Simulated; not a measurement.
# K2OsCl4O2: one candidate structure

Aim: relax K2OsCl4O2 from this start, structure reported for this formula (I4/mmm, No. 139), and see where it ends.

Program: an electronic-structure code. Level of theory: DFT PBE, scalar-relativistic, plane waves, PAW. These are calculated values, not measurements.

### 1 The system as given

The structure is tetragonal, space group I4/mmm (No. 139). Conventional cell: a = 6.990 Å, b = 6.990 Å, c = 8.750 Å, α = 90.00°, β = 90.00°, γ = 90.00°. K (site symmetry -4m2) has 8 Cl at 3.31 Å and 4 O at 3.51 Å in its first shell of neighbours. Os (site symmetry 4/mmm) is surrounded by 2 O at 1.85 Å and 4 Cl at 2.27 Å. Cl (site symmetry m2m) is surrounded by 1 Os at 2.27 Å and 4 K at 3.31 Å. O (site symmetry 4mm) has 1 Os at 1.85 Å in its first shell of neighbours.

Structure file:

```xyz
9
Lattice="-3.4950 3.4950 4.3750 3.4950 -3.4950 4.3750 3.4950 3.4950 -4.3750" Properties=species:S:1:pos:R:3 pbc="T T T"
K     0.0000    3.4950    2.1875
K     3.4950    0.0000    2.1875
Os    0.0000    0.0000    0.0000
Cl    1.6077    1.6077    0.0000
Cl    1.8873   -1.8873    4.3750
Cl    1.8873    1.8873    4.3750
Cl   -1.8873    1.8873    4.3750
O     0.0000    0.0000    1.8550
O     0.0000    0.0000    6.8950
```

### 2 A first look at the start

The input, input.yaml:

```yaml
crystal:
  lattice:
    - [-3.495, 3.495, 4.375]
    - [3.495, -3.495, 4.375]
    - [3.495, 3.495, -4.375]
  atoms:
    - { symbol: K, position: [0.75, 0.25, 0.5] }
    - { symbol: K, position: [0.25, 0.75, 0.5] }
    - { symbol: Os, position: [0.0, 0.0, 0.0], spin: 1.0 }
    - { symbol: Cl, position: [0.23, 0.23, 0.46] }
    - { symbol: Cl, position: [0.23, 0.77, 0.0] }
    - { symbol: Cl, position: [0.77, 0.77, 0.54] }
    - { symbol: Cl, position: [0.77, 0.23, 0.0] }
    - { symbol: O, position: [0.212, 0.212, 0.0] }
    - { symbol: O, position: [0.788, 0.788, 0.0] }
basis:
  ecutwfc: 420
kpoints:
  mp_grid: { grid: [4, 4, 4] }
hamiltonian:
  xc: pbe
scf:
  occupations: { method: gaussian, width: 0.1 }
  lower_state_search: "off"
output:
  forces: true
  stress: true
  eigenvalues: true
  populations: true
magnetization:
  spin_polarized: true
```

Launch:

```sh
$ dft run input.yaml --threads 1 --pin off --max-ram 2560MiB --backend cpu --events-out ev --progress --plain --runs-dir out
```

The program printed, shortened:

```text
Warning: RAYON_NUM_THREADS=1 ignored (pool sized by the plan → 1); use --threads N
[...]
Pseudopotentials: kind: paw
Pseudopotential: K, paw, valence charge 9, recommended cutoff 420 eV (normal), K.paw
Pseudopotential: Os, paw, valence charge 16, recommended cutoff 420 eV (normal), Os.paw
Pseudopotential: Cl, paw, valence charge 7, recommended cutoff 420 eV (normal), Cl.paw
Pseudopotential: O, paw, valence charge 6, recommended cutoff 420 eV (normal), O.paw
Functional definition: PBE
[...]
Crystal: 9 atoms, lattice volume = 213.763 Å³
Basis set: ecut = 420 eV, 4131 PW (Γ), exchange–correlation on 90×90×90 points (8 copies of the dense FFT grid, shifted against one another)
Bands: 47, of which v1, the nominal top of the filled ones, is band 37 counted from 1 (36 counted from 0)
Symmetry: 16 space group operations
[...]
WARN: the starting moments were not kept: the SCF closed with an absolute magnetisation of 6.2e-6 μB, where they sum to 1 μB in size (1 site). That is at most 0.1 of that sum. Measured as dr2_m measures the in/out step, that magnetisation stands 7.8e-12 eV from none, at or under the [...]
  atom   4  Cl     1.37205768     1.37205768    -0.00000000
  atom   5  Cl    -1.37205768     1.37205768     0.00000000
  atom   6  Cl    -1.37205768    -1.37205768     0.00000000
  atom   7  Cl     1.37205768    -1.37205768    -0.00000000
  atom   8  O     -0.00000000    -0.00000000    -3.34980345
[...]
--- Stress (GPa, compression-positive) ---
        7.076776       0.000000       0.000000
        0.000000       7.076776      -0.000000
        0.000000       0.000000      -8.567737
  P = ⅓ Tr σ = 1.8619 GPa (18.619 kbar)
--- Band table (eV; the first three rows and the last of 26) ---
[...]
--- Löwdin populations: 9 sites ---
  site symbol       q [e]    m [muB]
     0      K      8.2480     0.0000
     1      K      8.2480     0.0000
     2     Os     14.6034     0.0000
     3     Cl      7.3753     0.0000
     4     Cl      7.3753     0.0000
     5     Cl      7.3753     0.0000
     6     Cl      7.3753     0.0000
     7      O      6.5349    -0.0000
     8      O      6.5349    -0.0000
  spilling = 0.004454 (of n_electrons = 74.000000)
```

Run time: 52 s. Hardware: 1 thread of Arm Neoverse N1, shared host; peak memory 0.58 GiB.

Per atom:

| atom | Löwdin electrons |
| --- | --- |
| K1 | 8.25 |
| K2 | 8.25 |
| Os3 | 14.60 |
| Cl4 | 7.38 |
| Cl5 | 7.38 |
| Cl6 | 7.38 |
| Cl7 | 7.38 |
| O8 | 6.53 |
| O9 | 6.53 |

The Löwdin counts miss 0.33 of the 74 electrons, which the atomic orbitals do not span, so they are no charges.

The probe gives pressure 1.9 GPa, largest force 3.35 eV/Å, gap on this mesh 0.76 eV. Stress or forces are large, so a loose relaxation on a coarse mesh comes first.

(Continued in part 2 of 3.)
